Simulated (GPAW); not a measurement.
# Re (P6_3/mmc) in GPAW: relaxation of cell and atoms with TASK

Aim: the relaxation of cell and atoms of Re with TASK.

Program: GPAW 26.7.0. These are calculated values, not measurements. Logs are shortened: lines on timing, memory, paths and dates and some standing lists are left out, and cuts for length are marked. The log counts tension as positive stress, the text compression.

## Step 1: The crystal as given

Symmetry: P6_3/mmc, No. 194, hexagonal system. Conventional cell: a = 2.761 Å, b = 2.761 Å, c = 4.458 Å, α = 90.00°, β = 90.00°, γ = 120.00°. Re (site symmetry -6m2) has 12 Re at 2.74 to 2.76 Å as nearest neighbours.

## Step 2: Relaxation of cell and atoms, TASK

run.py

```python
from ase import Atoms
from ase.filters import FrechetCellFilter
from ase.io import write
from ase.optimize import LBFGS
from gpaw import GPAW, PW

atoms = Atoms(['Re', 'Re'],
              cell=[[2.7608, 0.0, 0.0],
                    [-1.3804, 2.3909229348, 0.0],
                    [0.0, 0.0, 4.4582]],
              scaled_positions=[[0.6666666667, 0.3333333333, 0.75],
                                [0.3333333333, 0.6666666667, 0.25]],
              pbc=True)

calc = GPAW(mode=PW(600),
            xc='MGGA_X_TASK+LDA_C_PW',
            kpts={'size': (8, 8, 4), 'gamma': True},
            occupations={'name': 'fermi-dirac', 'width': 0.05},
            nbands=26,
            convergence={'density': 1e-06, 'energy': 1e-06, 'eigenstates': 1e-10},
            maxiter=150,
            txt='gpaw.txt')
atoms.calc = calc
opt = LBFGS(FrechetCellFilter(atoms), trajectory='relax.traj', logfile='-')
done = opt.run(fmax=0.02, steps=40)
calc.write('gs.gpw')
write('result.traj', atoms)
print('Converged:', done)
print('Cell:', atoms.cell.cellpar().round(4))
print('Volume:', round(atoms.get_volume(), 4))
print(atoms.get_scaled_positions().round(5))
```

Potentials or basis: GPAW PAW data sets (gpaw-data 1.2.1), pw.

Command:

```console
$ OMP_NUM_THREADS=1 python run.py
```

gpaw.txt:

```text
__  _  _
 | _ |_)|_||  |
 |__||  | ||/\| - 26.7.0

Input parameters:
  mode=PW(ecut=600.0),
  convergence={'density': 1e-06, 'energy': 1e-06, 'eigenstates': 1e-10},
  kpts=MonkhorstPack(size=(8, 8, 4), gamma=True),
  maxiter=150,
  nbands=26,
  occupations=Occupations(name='fermi-dirac', width=0.05),
  xc=XC(name='MGGA_X_TASK+LDA_C_PW')

Diagonalizing LCAO Hamiltonian
Converting LCAO to pw mode

          Re

        Re

Atoms  # Å, Bohr magnetons
|   | symbol |         x |        y |        z |    initial magnetic moments |
|---|--------|-----------|----------|----------|-----------------------------|
| 0 |     Re |  1.380400 | 0.796974 | 3.343650 | ( 0.0000,  0.0000,  0.0000) |
| 1 |     Re | -0.000000 | 1.593949 | 1.114550 | ( 0.0000,  0.0000,  0.0000) |

Unit cell  # Å
| periodic |         x |        y |        z |  lengths |     angles |
|----------|-----------|----------|----------|----------|------------|
|      yes |  2.760800 | 0.000000 | 0.000000 | 2.760800 |  90.000000 |
|      yes | -1.380400 | 2.390923 | 0.000000 | 2.760800 |  90.000000 |
|      yes |  0.000000 | 0.000000 | 4.458200 | 4.458200 | 120.000000 |

Number of symmetries: 12
Symmetry operations  # r_c * U_cc + t_c -> r_c
|    | kind |            matrix            |
|----|------|------------------------------|
|  0 |  σ   |  1, 1, 0,  0,-1, 0,  0, 0, 1 |
|  1 |  S6  |  1, 1, 0, -1, 0, 0,  0, 0,-1 |
|  2 |  E   |  1, 0, 0,  0, 1, 0,  0, 0, 1 |
|  3 |  C2  |  1, 0, 0, -1,-1, 0,  0, 0,-1 |
|  4 |  C2  |  0, 1, 0,  1, 0, 0,  0, 0,-1 |
|  5 |  C3  |  0, 1, 0, -1,-1, 0,  0, 0, 1 |
|  6 |  S6  |  0,-1, 0,  1, 1, 0,  0, 0,-1 |
|  7 |  σ   |  0,-1, 0, -1, 0, 0,  0, 0, 1 |
|  8 |  σ   | -1, 0, 0,  1, 1, 0,  0, 0, 1 |
|  9 |  i   | -1, 0, 0,  0,-1, 0,  0, 0,-1 |
| 10 |  C3  | -1,-1, 0,  1, 0, 0,  0, 0, 1 |
| 11 |  C2  | -1,-1, 0,  0, 1, 0,  0, 0,-1 |
[... 150 lines left out ...]
|          5 |       -29.835 |     2.000 |
|          6 |         3.093 |     2.000 |
|          7 |         6.704 |     2.000 |
|          8 |        12.225 |     2.000 |
|          9 |        12.274 |     2.000 |
|         10 |        12.274 |     2.000 |
[... 8 lines left out ...]
|         19 |        29.193 |     0.000 |
|         20 |        31.403 |     0.000 |
|        ... |               |           |
|         25 |        38.850 |     0.000 |

No gap
No difference between direct/indirect transitions

Stress tensor  # eV/Ang^3
|         x |         y |         z |
|-----------|-----------|-----------|
|  0.003619 | -0.000000 |  0.000000 |
| -0.000000 |  0.003619 |  0.000000 |
|  0.000000 |  0.000000 | -0.024404 |

Forces  # eV/Ang
|        x |        y |        z |
|----------|----------|----------|
|  0.00000 | -0.00000 |  0.00005 |  # Re   0
| -0.00000 |  0.00000 | -0.00005 |  # Re   1

Interpolating wave functions to new cell

          Re

        Re

Atoms  # Å, Bohr magnetons
|   | symbol |         x |        y |        z |    initial magnetic moments |
|---|--------|-----------|----------|----------|-----------------------------|
| 0 |     Re |  1.379875 | 0.796671 | 3.352238 | ( 0.0000,  0.0000,  0.0000) |
| 1 |     Re | -0.000000 | 1.593342 | 1.117412 | ( 0.0000,  0.0000,  0.0000) |

Unit cell  # Å
| periodic |         x |        y |        z |  lengths |     angles |
|----------|-----------|----------|----------|----------|------------|
|      yes |  2.759750 | 0.000000 | 0.000000 | 2.759750 |  90.000000 |
|      yes | -1.379875 | 2.390014 | 0.000000 | 2.759750 |  90.000000 |
|      yes |  0.000000 | 0.000000 | 4.469649 | 4.469649 | 120.000000 |

Number of symmetries: 12
Symmetry operations  # r_c * U_cc + t_c -> r_c
|    | kind |            matrix            |
|----|------|------------------------------|
|  0 |  σ   |  1, 1, 0,  0,-1, 0,  0, 0, 1 |
|  1 |  S6  |  1, 1, 0, -1, 0, 0,  0, 0,-1 |
|  2 |  E   |  1, 0, 0,  0, 1, 0,  0, 0, 1 |
|  3 |  C2  |  1, 0, 0, -1,-1, 0,  0, 0,-1 |
|  4 |  C2  |  0, 1, 0,  1, 0, 0,  0, 0,-1 |
|  5 |  C3  |  0, 1, 0, -1,-1, 0,  0, 0, 1 |
|  6 |  S6  |  0,-1, 0,  1, 1, 0,  0, 0,-1 |
|  7 |  σ   |  0,-1, 0, -1, 0, 0,  0, 0, 1 |
|  8 |  σ   | -1, 0, 0,  1, 1, 0,  0, 0, 1 |
|  9 |  i   | -1, 0, 0,  0,-1, 0,  0, 0,-1 |
| 10 |  C3  | -1,-1, 0,  1, 0, 0,  0, 0, 1 |
| 11 |  C2  | -1,-1, 0,  0, 1, 0,  0, 0,-1 |
[... 156 lines left out ...]
|          5 |       -29.881 |     2.000 |
|          6 |         3.072 |     2.000 |
|          7 |         6.680 |     2.000 |
|          8 |        12.158 |     2.000 |
|          9 |        12.252 |     2.000 |
|         10 |        12.252 |     2.000 |
[... 8 lines left out ...]
|         19 |        29.175 |     0.000 |
|         20 |        31.324 |     0.000 |
|        ... |               |           |
|         25 |        39.610 |     0.000 |

No gap
No difference between direct/indirect transitions

Stress tensor  # eV/Ang^3
|        x |        y |         z |
|----------|----------|-----------|
| 0.004646 | 0.000000 |  0.000000 |
| 0.000000 | 0.004646 |  0.000000 |
| 0.000000 | 0.000000 | -0.014049 |

Forces  # eV/Ang
|       x |        y |        z |
|---------|----------|----------|
| 0.00000 | -0.00000 |  0.00004 |  # Re   0
| 0.00000 |  0.00000 | -0.00004 |  # Re   1

Interpolating wave functions to new cell

          Re

        Re

Atoms  # Å, Bohr magnetons
|   | symbol |         x |        y |        z |    initial magnetic moments |
|---|--------|-----------|----------|----------|-----------------------------|
| 0 |     Re |  1.378092 | 0.795642 | 3.366000 | ( 0.0000,  0.0000,  0.0000) |
| 1 |     Re | -0.000000 | 1.591283 | 1.121997 | ( 0.0000,  0.0000,  0.0000) |

Unit cell  # Å
| periodic |         x |         y |         z |  lengths |     angles |
|----------|-----------|-----------|-----------|----------|------------|
|      yes |  2.756183 | -0.000000 | -0.000000 | 2.756183 |  90.000000 |
|      yes | -1.378092 |  2.386925 | -0.000000 | 2.756183 |  90.000000 |
|      yes |  0.000000 | -0.000000 |  4.487997 | 4.487997 | 120.000000 |

Number of symmetries: 12
Symmetry operations  # r_c * U_cc + t_c -> r_c
|    | kind |            matrix            |
|----|------|------------------------------|
|  0 |  σ   |  1, 1, 0,  0,-1, 0,  0, 0, 1 |
|  1 |  S6  |  1, 1, 0, -1, 0, 0,  0, 0,-1 |
|  2 |  E   |  1, 0, 0,  0, 1, 0,  0, 0, 1 |
|  3 |  C2  |  1, 0, 0, -1,-1, 0,  0, 0,-1 |
|  4 |  C2  |  0, 1, 0,  1, 0, 0,  0, 0,-1 |
|  5 |  C3  |  0, 1, 0, -1,-1, 0,  0, 0, 1 |
|  6 |  S6  |  0,-1, 0,  1, 1, 0,  0, 0,-1 |
|  7 |  σ   |  0,-1, 0, -1, 0, 0,  0, 0, 1 |
|  8 |  σ   | -1, 0, 0,  1, 1, 0,  0, 0, 1 |
|  9 |  i   | -1, 0, 0,  0,-1, 0,  0, 0,-1 |
| 10 |  C3  | -1,-1, 0,  1, 0, 0,  0, 0, 1 |
| 11 |  C2  | -1,-1, 0,  0, 1, 0,  0, 0,-1 |
[... 194 lines left out ...]
          Re

        Re

Atoms  # Å, Bohr magnetons
|   | symbol |         x |        y |        z |    initial magnetic moments |
|---|--------|-----------|----------|----------|-----------------------------|
| 0 |     Re |  1.377753 | 0.795446 | 3.366282 | ( 0.0000,  0.0000,  0.0000) |
| 1 |     Re | -0.000000 | 1.590892 | 1.122090 | ( 0.0000,  0.0000,  0.0000) |

Unit cell  # Å
| periodic |         x |         y |         z |  lengths |     angles |
|----------|-----------|-----------|-----------|----------|------------|
|      yes |  2.755506 |  0.000000 | -0.000000 | 2.755506 |  90.000000 |
|      yes | -1.377753 |  2.386338 | -0.000000 | 2.755506 |  90.000000 |
|      yes |  0.000000 | -0.000000 |  4.488372 | 4.488372 | 120.000000 |

Number of symmetries: 12
Symmetry operations  # r_c * U_cc + t_c -> r_c
|    | kind |            matrix            |
|----|------|------------------------------|
|  0 |  σ   |  1, 1, 0,  0,-1, 0,  0, 0, 1 |
|  1 |  S6  |  1, 1, 0, -1, 0, 0,  0, 0,-1 |
|  2 |  E   |  1, 0, 0,  0, 1, 0,  0, 0, 1 |
|  3 |  C2  |  1, 0, 0, -1,-1, 0,  0, 0,-1 |
|  4 |  C2  |  0, 1, 0,  1, 0, 0,  0, 0,-1 |
|  5 |  C3  |  0, 1, 0, -1,-1, 0,  0, 0, 1 |
|  6 |  S6  |  0,-1, 0,  1, 1, 0,  0, 0,-1 |
|  7 |  σ   |  0,-1, 0, -1, 0, 0,  0, 0, 1 |
|  8 |  σ   | -1, 0, 0,  1, 1, 0,  0, 0, 1 |
|  9 |  i   | -1, 0, 0,  0,-1, 0,  0, 0,-1 |
| 10 |  C3  | -1,-1, 0,  1, 0, 0,  0, 0, 1 |
| 11 |  C2  | -1,-1, 0,  0, 1, 0,  0, 0,-1 |
[... 108 lines left out ...]
SCF iterations
|iter     | |      energy | eigst |  dens |
|---------|-|-------------|-------|-------|
|iter:   1| |   44.254813 | +1.59 |       |
|iter:   2| |  102.077206 | -0.59 | -0.63 |
|iter:   3| |   98.336100 | -0.05 | -1.25 |
|iter:   4| |   98.281692 | -1.78 | -1.35 |
|iter:   5| |   98.478298 | -1.99 | -1.37 |
|iter:   6| |   98.194609 | -2.15 | -1.61 |
|iter:   7| |   98.181034 | -4.19 | -2.38 |
|iter:   8| |   97.981647 | -3.64 | -2.40 |
|iter:   9| |   97.903137 | -4.61 | -2.52 |
|iter:  10| |   97.808363 | -4.45 | -2.47 |
|iter:  11| |   97.699143 | -3.89 | -2.46 |
|iter:  12| |   96.966807 | -2.02 | -2.71 |
|iter:  13| |   96.974639 | -3.93 | -2.86 |
|iter:  14| |   96.966163 | -3.01 | -2.97 |
|iter:  15| |   96.966199 | -4.91 | -3.78 |
|iter:  16| |   96.966151 | -5.69 | -3.96 |
|iter:  17| |   96.966133 | -6.19 | -4.24 |
|iter:  18| |   96.966130c| -7.20 | -4.62 |
|iter:  19| |   96.966129c| -7.73 | -4.84 |
|iter:  20| |   96.966128c| -7.74 | -5.08 |
|iter:  21| |   96.966128c| -9.60 | -6.26c|
|iter:  22| |   96.966128c|-10.39c| -6.62c|

Converged in 22 steps
Energy contributions relative to reference atoms: (reference = -907375.111031)

Energy contributions:
  Kinetic:          44.017860
  Coulomb:         -45.227047
  Zero:              0.356609
  External:          0.000000
  Xc:               97.825586
  Entropy:          -0.013761
  Spinorbit:         0.000000
  ----------------------------
  Free energy:      96.959248
  Extrapolated:     96.966128

dipole moment: (-0.000000, -0.000000, -0.000001)  # |e|*Ang
[... 7 lines left out ...]
|          5 |       -29.916 |     2.000 |
|          6 |         3.058 |     2.000 |
|          7 |         6.657 |     2.000 |
|          8 |        12.065 |     2.000 |
|          9 |        12.246 |     2.000 |
|         10 |        12.246 |     2.000 |
[... 8 lines left out ...]
|         19 |        29.184 |     0.000 |
|         20 |        31.220 |     0.000 |
|        ... |               |           |
|         25 |        38.990 |     0.000 |

No gap
No difference between direct/indirect transitions

Stress tensor  # eV/Ang^3
|         x |         y |         z |
|-----------|-----------|-----------|
|  0.000587 |  0.000000 |  0.000000 |
| -0.000000 |  0.000587 | -0.000000 |
|  0.000000 | -0.000000 |  0.000381 |

Forces  # eV/Ang
|        x |       y |        z |
|----------|---------|----------|
|  0.00000 | 0.00000 |  0.00002 |  # Re   0
| -0.00000 | 0.00000 | -0.00002 |  # Re   1

# Writing to gs.gpw (mode='')
```

It took 4.3 min on 1 thread of AMD EPYC 7B13 (Zen 3), shared host; peak memory 0.62 GiB.

What came out:

```yaml
Free_energy: 96.9592 eV
Relaxed_volume: 14.76 Å³/atom
Relaxed_cell: a = 2.756 Å, b = 2.756 Å, c = 4.488 Å, α = 90.00°, β = 90.00°, γ = 120.00°
Space_group_after_relaxing_to_0.05_Å: P6_3/mmc (No. 194)
Energy_gained_by_relaxing: 1.8 meV/atom
Ionic_steps: 4
Pressure_after_relaxing: -0.1 GPa
Band_gap_on_the_k_mesh: none (metal or under the smearing width)
```

Step by step:
| step | energy change (eV) | largest force (eV/Å) | pressure (GPa) | volume (Å³) |
| --- | --- | --- | --- | --- |
| 1 | 0.0000 | 0.0001 | 0.92 | 29.43 |
| 2 | -0.0019 | 0.0000 | 0.25 | 29.48 |
| 3 | -0.0035 | 0.0000 | -0.24 | 29.53 |
| 4 | -0.0035 | 0.0000 | -0.08 | 29.51 |

Final structure:
```yaml
crystal:
  lattice:
    - [2.75551, 0.00000, 0.00000]
    - [-1.37775, 2.38634, 0.00000]
    - [0.00000, 0.00000, 4.48837]
  atoms:
    - { symbol: Re, position: [0.66667, 0.33333, 0.75000] }
    - { symbol: Re, position: [0.33333, 0.66667, 0.25000] }
```

Caveat: the real-space grid changes only in steps as the cell moves; the PAW data sets were made with another functional, which shifts forces and pressure a little. Spin-orbit coupling is left out, which matters for the levels of Re.
